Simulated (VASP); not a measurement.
LaSi3Ir:

```
CELL_PARAMETERS angstrom
-2.13900 2.13900 4.91500
2.13900 -2.13900 4.91500
2.13900 2.13900 -4.91500
ATOMIC_POSITIONS crystal
Ir 0.65530 0.65530 0.00000
La 0.00000 0.00000 0.00000
Si 0.41120 0.41120 0.00000
Si 0.26150 0.76150 0.50000
Si 0.76150 0.26150 0.50000
```

```yaml
Program: VASP 6.6.1
Task: relaxation of cell and atoms
Functional: PBE
Dispersion: D2
Potentials_or_basis: VASP PAW PBE potentials, release 64 (Ir, La, Si)
Cutoff: 600 eV
k_mesh: 7 × 7 × 7
Occupations: fermi-dirac, width 0.05 eV
Spin: no spin polarisation
```

At the start: pressure 0.7 GPa; volume 17.99 Å³/atom.

Q: How do energy, volume and symmetry change on relaxing?

A: Over 13 steps the energy falls by 5.0 meV/atom and the volume is 17.97 Å³/atom (-0.1 %); space group I4mm (No. 107, to 0.05 Å).

The path:
| step | energy change (eV) | largest force (eV/Å) | pressure (GPa) | volume (Å³) |
| --- | --- | --- | --- | --- |
| 1 | 0.0000 | 0.3071 | 0.71 | 89.95 |
| 2 | -0.0165 | 0.1581 | -1.31 | 90.98 |
| 3 | -0.0167 | 0.1716 | -1.14 | 90.89 |
| 4 | -0.0229 | 0.1629 | 0.32 | 89.64 |
| 5 | -0.0231 | 0.1458 | 0.09 | 89.83 |
| 6 | -0.0242 | 0.0775 | 0.03 | 89.82 |
| 7 | -0.0244 | 0.0650 | 0.01 | 89.81 |
| 8 | -0.0248 | 0.0222 | 0.05 | 89.81 |
| 9 | -0.0249 | 0.0091 | 0.08 | 89.82 |
| 10 | -0.0249 | 0.0077 | 0.08 | 89.82 |
| 11 | -0.0248 | 0.0043 | -0.12 | 89.96 |
| 12 | -0.0249 | 0.0060 | 0.01 | 89.87 |
| 13 | -0.0249 | 0.0039 | -0.01 | 89.87 |

Final structure:
```
CELL_PARAMETERS angstrom
-2.12099 2.12099 4.99446
2.12099 -2.12099 4.99446
2.12099 2.12099 -4.99446
ATOMIC_POSITIONS crystal
Ir 0.65490 0.65490 0.00000
La 0.99611 0.99611 0.00000
Si 0.41139 0.41139 0.00000
Si 0.26355 0.76355 0.50000
Si 0.76355 0.26355 0.50000
```

Caveat: atom-pairwise D2, TS and ULG terms overbind metals; pairwise dispersion overbinds metals, which lowers pressure and volume.

The PBE+D2 cell relaxation behind this (5 atoms in its input) took 19 min of wall time on one MPI rank of AMD EPYC 7R43 (Zen 3). The command was `mpirun -np 1 vasp_std > vasp.out`. The host was shared with other jobs.
